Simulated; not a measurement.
EuZn2Sb2:

```xyz
5
Lattice="4.5109 0.0000 0.0000 -2.2554 3.9065 0.0000 0.0000 0.0000 7.5225" Properties=species:S:1:pos:R:3 pbc="T T T"
Eu    0.0000    0.0000    0.0000
Sb    0.0000    2.6043    2.0117
Sb    2.2554    1.3022    5.5108
Zn    0.0000    2.6043    4.8031
Zn    2.2554    1.3022    2.7194
```

The cell is a database's computed one.

Base run:

```yaml
Program: an electronic-structure code
Functional: PBEsol
Potentials_or_basis: built-in PAW
Cutoff: "420 eV (not typed: the program's choice for these potentials)"
k_mesh: 7 × 7 × 4
Occupations: fermi-dirac, width 0.05 eV
Spin: collinear spin, ferromagnetic start
Starting_moments: "[7.0, 0.0, 0.0, 0.0, 0.0] μB"
```

Its results: band gap on the k mesh none (metal or under the smearing width); pressure -2.1 GPa; net moment 6.95 μB per cell; site moments Eu +6.82; Sb -0.02; Zn -0.00 μB; largest force 0.087 eV/Å.

Task: The run is repeated on the same cell with these changes: functional from PBEsol to LDA. What comes out?

Result: Band gap on the k mesh none (metal or under the smearing width); pressure -4.0 GPa; net moment 6.94 μB per cell; site moments Eu +6.82; Sb -0.02; Zn -0.00 μB; largest force 0.023 eV/Å.

LDA binds more tightly than PBEsol, so the same cell stands under less pressure.

Caveats: spin-orbit coupling is left out, which moves the levels of the heavy elements; a cell with one magnetic atom can't hold antiferromagnetic order, which such compounds often take; without U or exact exchange the f levels are misplaced, which can close gaps and shift moments and volumes; the PAW data sets come from PBE, with cores solved anew for the run's functional, which leaves a small shift of forces and pressure.

Wall-clock times with 5 atoms in the input: PBEsol band structure, 34 s on 2 threads of AMD EPYC 7R13 (Zen 3); LDA band structure, 34 s on 2 threads of Intel Xeon Platinum 8488C (Sapphire Rapids). Launch command: `dft run input.yaml --threads 2 --pin off --max-ram 5632MiB --backend cpu --events-out ev --progress --plain --runs-dir out`. The times give a sense of scale, and aren't a controlled comparison. The hosts were shared, and the program was a development build.
